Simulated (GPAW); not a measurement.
# AsP (R3m) in GPAW: convergence with density grid spacing (A)

Aim: find how far density grid spacing (A) must go before the results for AsP settle, at RPBE. This setting moves, with any that are tied to it; all else stays.

All numbers are computed with GPAW 26.7.0; they aren't measurements. Logs are shortened: lines on timing, memory, paths and dates and some standing lists are left out, and cuts for length are marked. The log counts tension as positive stress, the text compression.

## (1) The crystal as given

Symmetry: R3m, No. 160, trigonal system. Conventional cell: a = 3.685 Å, b = 3.685 Å, c = 9.979 Å, α = 90.00°, β = 90.00°, γ = 120.00°. As (site symmetry 3m) has 3 P at 2.45 Å as nearest neighbours. Around P (site symmetry 3m) lie 3 As at 2.45 Å.

The cell comes from a database or a generator and needn't be the stable form of this composition.

## (2) With density grid spacing (A) 0.24

Contents of run.py:

```python
from ase import Atoms
from ase.dft.bandgap import bandgap
from ase.io import write
from ase.units import GPa
from gpaw import GPAW, PW

atoms = Atoms(['As', 'P'],
              cell=[[1.8426322155, 1.0638442056, 3.3262746275],
                    [-1.8426322155, 1.0638442056, 3.3262746275],
                    [0.0, -2.1276884113, 3.3262746275]],
              scaled_positions=[[0.772523, 0.772523, 0.772523],
                                [0.227477, 0.227477, 0.227477]],
              pbc=True)

calc = GPAW(mode=PW(600),
            h=0.24,
            xc='RPBE',
            kpts={'size': (7, 7, 7), 'gamma': True},
            occupations={'name': 'fermi-dirac', 'width': 0.05},
            nbands=13,
            convergence={'density': 1e-05, 'energy': 1e-05},
            maxiter=100,
            txt='gpaw.txt')
atoms.calc = calc
energy = atoms.get_potential_energy()
forces = atoms.get_forces()
stress = atoms.get_stress()
calc.write('gs.gpw')
write('result.traj', atoms)
print(f'Energy: {energy:.6f} eV')
print('Forces (eV/A):')
print(forces.round(4))
print('Stress (GPa):', (stress / GPa).round(3))
print('Fermi level:', round(calc.get_fermi_level(), 4), 'eV')
print(f'Gap: {bandgap(calc)[0]:.4f} eV, direct: {bandgap(calc, direct=True)[0]:.4f} eV')
```

Potentials or basis: the program's PAW data sets (release 1.2.1) made for this functional, pw.

The run is started by

```console
$ OMP_NUM_THREADS=1 python run.py
```

gpaw.txt:

```text
__  _  _
 | _ |_)|_||  |
 |__||  | ||/\| - 26.7.0

Input parameters:
  mode=PW(ecut=600.0),
  convergence={'density': 1e-05, 'energy': 1e-05},
  h=0.24,
  kpts=MonkhorstPack(size=(7, 7, 7), gamma=True),
  maxiter=100,
  nbands=13,
  occupations=Occupations(name='fermi-dirac', width=0.05),
  xc=XC(name='RPBE')

Diagonalizing LCAO Hamiltonian
Converting LCAO to pw mode

       As

       P

Atoms  # Å, Bohr magnetons
|   | symbol |         x |         y |        z |    initial magnetic moments |
|---|--------|-----------|-----------|----------|-----------------------------|
| 0 |     As | -0.000000 | -0.000000 | 7.708871 | ( 0.0000,  0.0000,  0.0000) |
| 1 |      P | -0.000000 | -0.000000 | 2.269953 | ( 0.0000,  0.0000,  0.0000) |

Unit cell  # Å
| periodic |         x |         y |        z |  lengths |    angles |
|----------|-----------|-----------|----------|----------|-----------|
|      yes |  1.842632 |  1.063844 | 3.326275 | 3.948564 | 55.635256 |
|      yes | -1.842632 |  1.063844 | 3.326275 | 3.948564 | 55.635256 |
|      yes |  0.000000 | -2.127688 | 3.326275 | 3.948564 | 55.635256 |

Number of symmetries: 6
Symmetry operations  # r_c * U_cc + t_c -> r_c
|   | kind |            matrix            |
|---|------|------------------------------|
| 0 |  E   |  1, 0, 0,  0, 1, 0,  0, 0, 1 |
| 1 |  σ   |  1, 0, 0,  0, 0, 1,  0, 1, 0 |
| 2 |  σ   |  0, 1, 0,  1, 0, 0,  0, 0, 1 |
| 3 |  C3  |  0, 1, 0,  0, 0, 1,  1, 0, 0 |
| 4 |  C3  |  0, 0, 1,  1, 0, 0,  0, 1, 0 |
| 5 |  σ   |  0, 0, 1,  0, 1, 0,  1, 0, 0 |

BZ-sampling:
  Number of BZ points: 343
  Number of IBZ points: 44

  Monkhorst-Pack size: [7, 7, 7]
  Monkhorst-Pack shift: [0, 0, 0]

K-points  # in reciprocal-cell coordinates
|     |                                coordinates |     weight |
|-----|--------------------------------------------|------------|
|   0 | (  0.00000000,   0.00000000,   0.00000000) | 0.00291545 |
|   1 | (  0.14285714,   0.00000000,  -0.14285714) | 0.01749271 |
|   2 | (  0.14285714,   0.00000000,   0.00000000) | 0.01749271 |
|   3 | (  0.14285714,   0.14285714,  -0.14285714) | 0.01749271 |
[... 87 lines left out ...]

density mixing:
  MSR1-Mixer
  Pratt-step length: 0.05
  Maximum mixing coefficient: 0.75
  Old densities: 10
  SVD Regularization: 0.005
  Good broyden scale: 1.0
  Trust region scale: 1.0
  Backstep threshold: 4.0
  History deletion threshold: 6.0
  Fourier metric: weight=20.0, sigma=0.015

occupation numbers:
  Fermi-Dirac:
    width: 0.0500  # eV

poisson solver:
  ecut: 4800.0  # eV

xc functional:
  name: RPBE with 2 nearest neighbor stencil

convergence criteria:
[... 6 lines left out ...]
|iter     | |      energy | eigst |  dens |
|---------|-|-------------|-------|-------|
|iter:   1| |   -9.178264 | -0.21 |       |
|iter:   2| |   -9.174714 | -2.60 | -1.12 |
|iter:   3| |   -9.155983 | -3.01 | -1.15 |
|iter:   4| |   -9.154959 | -3.84 | -1.71 |
|iter:   5| |   -9.155043 | -5.44 | -2.61 |
|iter:   6| |   -9.155062 | -6.47 | -3.07 |
|iter:   7| |   -9.155062c| -7.64c| -3.79 |
|iter:   8| |   -9.155062c| -8.73c| -4.35 |
|iter:   9| |   -9.155062c| -8.47c| -5.00 |
|iter:  10| |   -9.155062c| -8.97c| -5.49c|

Converged in 10 steps
Energy contributions relative to reference atoms: (reference = -70815.685725)

Energy contributions:
  Kinetic:          12.447076
  Coulomb:         -12.344374
  Zero:             -0.028690
  External:          0.000000
  Xc:               -9.228515
  Entropy:          -0.001119
  Spinorbit:         0.000000
  ----------------------------
  Free energy:      -9.155622
  Extrapolated:     -9.155062

dipole moment: (0.000000, -0.000000, 1.330415)  # |e|*Ang

Fermi level: 7.430
Eigenvalues  # (at kpt = [0.000, 0.000, 0.000])
| band index |      eig [eV] | occ [0-2] |
|------------|---------------|-----------|
|          0 |        -7.792 |     2.000 |
|          1 |         2.549 |     2.000 |
|          2 |         4.911 |     2.000 |
|          3 |         5.075 |     2.000 |
|          4 |         5.075 |     2.000 |
|          5 |         9.073 |     0.000 |
|          6 |        10.304 |     0.000 |
|          7 |        10.304 |     0.000 |
|          8 |        13.740 |     0.000 |
|          9 |        13.740 |     0.000 |
|         10 |        14.581 |     0.000 |
|         11 |        15.449 |     0.000 |
|         12 |        15.449 |     0.000 |

Gap: 0.237 eV
Transition (v -> c):
  (s=0, k=36, n=4, [0.43, 0.29, 0.29]) -> (s=0, k=25, n=5, [0.43, 0.00, 0.00])
Direct/indirect transitions are different
Direct gap: 0.761 eV
Transition at: (s=0, k=25, n=4, [0.43, 0.00, 0.00])

Forces  # eV/Ang
|        x |        y |        z |
|----------|----------|----------|
| -0.00000 | -0.00000 |  0.01622 |  # As   0
|  0.00000 |  0.00000 | -0.01622 |  # P    1

Stress tensor  # eV/Ang^3
|         x |         y |         z |
|-----------|-----------|-----------|
| -0.008427 | -0.000000 |  0.000000 |
|  0.000000 | -0.008427 | -0.000000 |
| -0.000000 | -0.000000 | -0.011796 |

# Writing to gs.gpw (mode='')
```

It took 13 s on 1 thread of Arm Neoverse V1, shared host; peak memory 0.15 GiB.

What came out:

| Quantity | Value |
| --- | --- |
| Free energy | -9.1556 eV |
| Pressure | 1.5 GPa |
| Largest force | 0.016 eV/Å |
| Band gap on the k mesh | 0.24 eV, indirect (least direct gap 0.76 eV) |

## (3) With density grid spacing (A) 0.2

run.py, as its differences from that of step 2:

```diff
@@ -15,3 +15,3 @@
 calc = GPAW(mode=PW(600),
-            h=0.24,
+            h=0.2,
             xc='RPBE',
```

Potentials or basis: the program's PAW data sets (release 1.2.1) made for this functional, pw.

The run is started by

```console
$ OMP_NUM_THREADS=1 python run.py
```

Run time: 11 s. Hardware: 1 thread of Arm Neoverse V1, shared host; peak memory 0.15 GiB.

What came out:

* Free energy: -9.1560 eV
* Pressure: 1.5 GPa
* Largest force: 0.016 eV/Å
* Band gap on the k mesh: 0.24 eV, indirect (least direct gap 0.76 eV)

## (4) With density grid spacing (A) 0.17

run.py, as its differences from that of step 3:

```diff
@@ -15,3 +15,3 @@
 calc = GPAW(mode=PW(600),
-            h=0.2,
+            h=0.17,
             xc='RPBE',
```

The run is started by

```console
$ OMP_NUM_THREADS=1 python run.py
```

It took 18 s on 1 thread of Arm Neoverse V1, shared host; peak memory 0.15 GiB.

Results:

```
Free energy            : -9.1559 eV
Pressure               : 1.5 GPa
Largest force          : 0.016 eV/Å
Band gap on the k mesh : 0.24 eV, indirect (least direct gap 0.76 eV)
```

## (5) With density grid spacing (A) 0.15

run.py, as its differences from that of step 4:

```diff
@@ -15,3 +15,3 @@
 calc = GPAW(mode=PW(600),
-            h=0.17,
+            h=0.15,
             xc='RPBE',
```

The run is started by

```console
$ OMP_NUM_THREADS=1 python run.py
```

It took 24 s on 1 thread of Arm Neoverse V1, shared host; peak memory 0.16 GiB.

It converged, with:

```yaml
Free_energy: -9.1559 eV
Pressure: 1.5 GPa
Largest_force: 0.016 eV/Å
Band_gap_on_the_k_mesh: 0.24 eV, indirect (least direct gap 0.76 eV)
```

## (6) With density grid spacing (A) 0.13

run.py, as its differences from that of step 5:

```diff
@@ -15,3 +15,3 @@
 calc = GPAW(mode=PW(600),
-            h=0.15,
+            h=0.13,
             xc='RPBE',
```

Potentials or basis: the program's PAW data sets (release 1.2.1) made for this functional, pw.

The run is started by

```console
$ OMP_NUM_THREADS=1 python run.py
```

Wall time 24 s (1 thread of Arm Neoverse V1, shared host); peak memory 0.18 GiB.

The run converged. Its results:

```
Free energy            : -9.1559 eV
Pressure               : 1.5 GPa
Largest force          : 0.016 eV/Å
Band gap on the k mesh : 0.24 eV, indirect (least direct gap 0.76 eV)
```

## (7) With density grid spacing (A) 0.11

run.py, as its differences from that of step 6:

```diff
@@ -15,3 +15,3 @@
 calc = GPAW(mode=PW(600),
-            h=0.13,
+            h=0.11,
             xc='RPBE',
```

The run is started by

```console
$ OMP_NUM_THREADS=1 python run.py
```

Run time: 43 s. Hardware: 1 thread of Arm Neoverse V1, shared host; peak memory 0.2 GiB.

The run converged. Its results:

```yaml
Free_energy: -9.1559 eV
Pressure: 1.5 GPa
Largest_force: 0.016 eV/Å
Band_gap_on_the_k_mesh: 0.24 eV, indirect (least direct gap 0.76 eV)
```

## (8) With density grid spacing (A) 0.09

run.py, as its differences from that of step 7:

```diff
@@ -15,3 +15,3 @@
 calc = GPAW(mode=PW(600),
-            h=0.11,
+            h=0.09,
             xc='RPBE',
```

The run is started by

```console
$ OMP_NUM_THREADS=1 python run.py
```

Run time: 94 s. Hardware: 1 thread of Arm Neoverse V1, shared host; peak memory 0.27 GiB.

It converged, with:

| Property | Result |
| --- | --- |
| Free energy | -9.1559 eV |
| Pressure | 1.5 GPa |
| Largest force | 0.016 eV/Å |
| Band gap on the k mesh | 0.24 eV, indirect (least direct gap 0.76 eV) |

## (9) Summary

```csv
density grid spacing (A),"energy less the tightest run, at zero smearing (meV/atom)",SCF cycles,CPU time (s),peak memory (GiB)
0.24,0.14,10,13,0.15
0.2,-0.04,9,11,0.15
0.17,-0.03,9,18,0.15
0.15,-0.02,9,24,0.16
0.13,-0.01,9,24,0.18
0.11,0.00,9,43,0.2
0.09,0.00,9,94,0.27
```

Against the tightest run, the energy stays within 1 meV/atom from 0.24 on. The tightest run that finished is the yardstick and may itself not be fully converged.

Caveats: an odd mesh through Γ misses points on the zone boundary, where band edges often lie.
